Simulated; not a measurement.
**Si3N4 with sulfur replacing N: gradients before and after relaxing the atoms**

Start: a supercell of Si3N4 (space group P31c) built from a computed structure from the Materials Project (it need not be an observed phase), with all atoms left at the host's positions.

```
Si S N
1.0
     7.75224    0.00000    0.00000
    -3.87612    6.71364    0.00000
     0.00000    0.00000   11.23770
Si S N
24 1 31
Direct
  0.08184 0.56959 0.09820
  0.08184 0.56959 0.59820
  0.48775 0.91816 0.09820
  0.48775 0.91816 0.59820
  0.91377 0.16719 0.49424
  0.91377 0.16719 0.99424
  0.56959 0.08184 0.34820
  0.56959 0.08184 0.84820
  0.08623 0.25342 0.24424
  0.08623 0.25342 0.74424
  0.16719 0.91377 0.24424
  0.16719 0.91377 0.74424
  0.43041 0.51224 0.09820
  0.43041 0.51224 0.59820
  0.74658 0.83281 0.24424
  0.74658 0.83281 0.74424
  0.91816 0.48775 0.34820
  0.91816 0.48775 0.84820
  0.51224 0.43041 0.34820
  0.51224 0.43041 0.84820
  0.83281 0.74658 0.49424
  0.83281 0.74658 0.99424
  0.25342 0.08623 0.49424
  0.25342 0.08623 0.99424
  0.34445 0.39000 0.23453
  0.34445 0.39000 0.73453
  0.04555 0.65555 0.23453
  0.04555 0.65555 0.73453
  0.39000 0.34445 0.48453
  0.39000 0.34445 0.98453
  0.61000 0.95445 0.23453
  0.61000 0.95445 0.73453
  0.00000 0.00000 0.49450
  0.00000 0.00000 0.99450
  0.99638 0.31473 0.36742
  0.99638 0.31473 0.86742
  0.00000 0.00000 0.24450
  0.00000 0.00000 0.74450
  0.66667 0.33333 0.32037
  0.66667 0.33333 0.82037
  0.68165 0.68527 0.11742
  0.68165 0.68527 0.61742
  0.65555 0.04555 0.48453
  0.65555 0.04555 0.98453
  0.95445 0.61000 0.48453
  0.95445 0.61000 0.98453
  0.33333 0.66667 0.07037
  0.33333 0.66667 0.57037
  0.00362 0.31835 0.11742
  0.00362 0.31835 0.61742
  0.31835 0.00362 0.36742
  0.31835 0.00362 0.86742
  0.68527 0.68165 0.36742
  0.68527 0.68165 0.86742
  0.31473 0.99638 0.11742
  0.31473 0.99638 0.61742
```

Atoms are numbered from 1 in the order listed; like atoms form one site, named after its first atom.

Level of theory: DFT, PBE, plane waves and PAW, scalar-relativistic, collinear spin, 420 eV cutoff, Γ-centred 3×3×2 k-points, Fermi–Dirac smearing 0.01 eV. Start moments as typed (μB): 1 on each S, none on the rest.

The largest force at the start is 16 eV/Å. Relaxing the ions at fixed cell moves them by 0.432 Å at most (atom 25, S) and 0.112 Å rms.

| site | atom | moved (Å) | first shell before | first shell after | V_zz before (10²¹ V/m²) | η before |
| --- | --- | --- | --- | --- | --- | --- |
| Si1 | 1 | 0.059 | 4 N at 1.73–1.75 Å | 4 N at 1.73–1.75 Å | -1.60 | 0.88 |
| Si6 | 6 | 0.055 | 4 N at 1.72–1.74 Å | 4 N at 1.72–1.73 Å | 0.88 | 0.53 |
| Si7 | 7 | 0.046 | 4 N at 1.73–1.75 Å | 4 N at 1.74–1.75 Å | -1.52 | 0.94 |
| Si8 | 8 | 0.030 | 4 N at 1.73–1.75 Å | 4 N at 1.73–1.74 Å | -1.54 | 0.89 |
| Si9 | 9 | 0.300 | 3 N at 1.72–1.74 Å, 1 S at 1.74 Å | 3 N at 1.71–1.73 Å, 1 S at 2.03 Å | -3.52 | 0.53 |
| Si11 | 11 | 0.038 | 4 N at 1.72–1.74 Å | 4 N at 1.74 Å | 0.92 | 0.58 |
| Si12 | 12 | 0.037 | 4 N at 1.72–1.74 Å | 4 N at 1.71–1.74 Å | 0.92 | 0.63 |
| Si13 | 13 | 0.310 | 3 N at 1.73–1.74 Å, 1 S at 1.75 Å | 3 N at 1.69–1.72 Å, 1 S at 2.09 Å | -1.57 | 0.81 |
| Si19 | 19 | 0.249 | 3 N at 1.73–1.75 Å, 1 S at 1.74 Å | 3 N at 1.70–1.71 Å, 1 S at 2.10 Å | -5.19 | 0.36 |
| Si21 | 21 | 0.103 | 4 N at 1.72–1.74 Å | 4 N at 1.72–1.74 Å | 0.96 | 0.64 |
| Si22 | 22 | 0.040 | 4 N at 1.72–1.74 Å | 4 N at 1.72–1.74 Å | 1.00 | 0.97 |
| S | 25 | 0.432 | 3 Si at 1.74–1.75 Å | 3 Si at 2.03–2.10 Å | -2.13 | 0.27 |
| N30 | 30 | 0.149 | 3 Si at 1.74–1.75 Å | 3 Si at 1.70–1.74 Å | -4.47 | 0.08 |
| N37 | 37 | 0.142 | 3 Si at 1.73 Å | 3 Si at 1.70–1.74 Å | -5.37 | 0.04 |
| N49 | 49 | 0.220 | 3 Si at 1.72–1.74 Å | 3 Si at 1.72–1.74 Å | -4.42 | 0.16 |
| N51 | 51 | 0.075 | 3 Si at 1.72–1.74 Å | 3 Si at 1.74 Å | -4.09 | 0.13 |

Question: What are V_zz and η after the relaxation?

Answer: 

```
site  atom  V_zz after  η after  change of V_zz
 Si1     1        1.50     0.46               –
 Si6     6       -0.73     0.80               –
 Si7     7       -1.14     0.42           +0.38
 Si8     8        1.42     0.51               –
 Si9     9        4.02     0.09           +7.54
Si11    11       -0.82     0.67               –
Si12    12       -1.22     0.91               –
Si13    13        4.86     0.51           +6.43
Si19    19        1.51     0.27           +6.70
Si21    21        1.09     0.34           +0.13
Si22    22        1.20     0.83           +0.20
   S    25       -9.05     0.28           -6.92
 N30    30       -3.79     0.37           +0.68
 N37    37       -5.06     0.52           +0.31
 N49    49       -4.55     0.18           -0.13
 N51    51       -4.79     0.11           -0.70
```

The largest change of V_zz along a kept axis is on Si9, from -3.52 to 4.02. Where |V_zz| stays above 0.1 and the axes keep their order, η moves most on Si7, from 0.94 to 0.42. On N49, Si9, S, Si22, Si21 V_xx and V_yy change places (or their axes turn by over 50°), so the two values of η hide a larger change. V_zz changes sign on Si19 (axis turned by 26°), Si9 (same axis), Si13 (axis turned by 33°). On Si1, Si8, Si12, Si11, Si6, Si2, Si4 (not all in the table) the largest principal value lies along another axis in the second run, so the two V_zz can't be compared directly. The table leaves out 40 of the 56 sites, with |V_zz| up to 5.56; their tensors move by 1.80 at most along any direction. The statements above cover all sites. The electronic state changes along with the positions (a gap opens), so the changes aren't those of geometry alone. The host's own positions weren't relaxed first, so part of the change far from the defect can be the host's relaxation.

The defect repeats with the cell of 56 atoms, so it feels its images: sites between two images don't show the values beside a lone defect, and zeros or small values of η there can come from the images' arrangement. N and Si carry a gradient in the pure host already, so the values there aren't the defect's effect alone. The run lost most of its start moments on S; a state with other moments may lie lower.
Before: The defect cell has no gap above 0.1 eV on its mesh, so the values can hang on the smearing and the k-mesh. The cell keeps the host's lattice, where the PBE pressure is 14 GPa. The neighbours have not yet relaxed around the defect (largest force 16 eV/Å), so the values at and beside it are those of a strained start, not of the defect in a real crystal.
After: With a gap of 0.2 eV on this mesh, small gradients can still move by 0.1 × 10²¹ V/m² or more as the k-mesh gets denser. The cell keeps the host's lattice, where the PBE pressure is 10 GPa.

Time and hardware: of two timed runs behind this (inputs of 56 atoms), the shorter took 82 s of wall time and the longer 6.4 min, on 4 threads of Intel Xeon 6975P-C (Granite Rapids). Launch command: `dft run input.yaml --threads 4 --pin off --max-ram 8192MiB --backend cpu --events-out ev --progress --plain --runs-dir out`. The machines were shared with other jobs. The program was a development build.
